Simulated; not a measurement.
As2O3, one structure, two calculations

Cell: a Materials Project structure (computed, not necessarily an observed phase), atoms as given.

```cif
data_As2O3
_symmetry_space_group_name_H-M 'P4_2/n:1'
_symmetry_Int_Tables_number 86
_cell_length_a 6.9025
_cell_length_b 6.9025
_cell_length_c 7.8870
_cell_angle_alpha 90.000
_cell_angle_beta 90.000
_cell_angle_gamma 90.000
loop_
_atom_site_label
_atom_site_type_symbol
_atom_site_symmetry_multiplicity
_atom_site_Wyckoff_symbol
_atom_site_fract_x
_atom_site_fract_y
_atom_site_fract_z
As As 8 g 0.7749 0.4529 0.1084
O9 O 8 g 0.6825 0.3419 0.9180
O17 O 4 e 0.0000 0.5000 0.5010
```

One atom of each set is listed.

First run. Method: Kohn–Sham DFT, PBE, plane waves and PAW, scalar-relativistic, 420 eV cutoff, Γ-centred 4×4×3 k-points, Fermi–Dirac smearing 0.02 eV.

```
site  V_zz (10²¹ V/m²)     η
  As             -25.0  0.15
  O9             11.97  0.46
 O17             10.88  0.64
```

Second run. The same atoms and settings, except that the gradients are read without the response of the frozen cores to their surroundings (frozen_core: stored), which the first run includes.

Problem. What does the second run give?

Solution. 

| site | V_zz | η | change of V_zz |
| --- | --- | --- | --- |
| As | -24.0 | 0.15 | +1.02 |
| O9 | 12.30 | 0.46 | +0.33 |
| O17 | 11.18 | 0.64 | +0.30 |

The largest change of V_zz is on As, from -25.0 to -24.0. In per cent, |V_zz| changes by -4 on As, +3 on O (all sites that start above 0.5).

The largest force is 0.6 eV/Å, so the atoms aren't at the calculated equilibrium and relaxing them would move these values.

Time and hardware: two timed runs behind this (inputs of 20 atoms) took 56 s of wall time each, on one thread of Arm Neoverse V2. Launch command: `dft run input.yaml --threads 1 --pin off --max-ram 2560MiB --backend cpu --events-out ev --progress --plain --runs-dir out`. The hosts were shared, so the times are rough. The program was a development build.
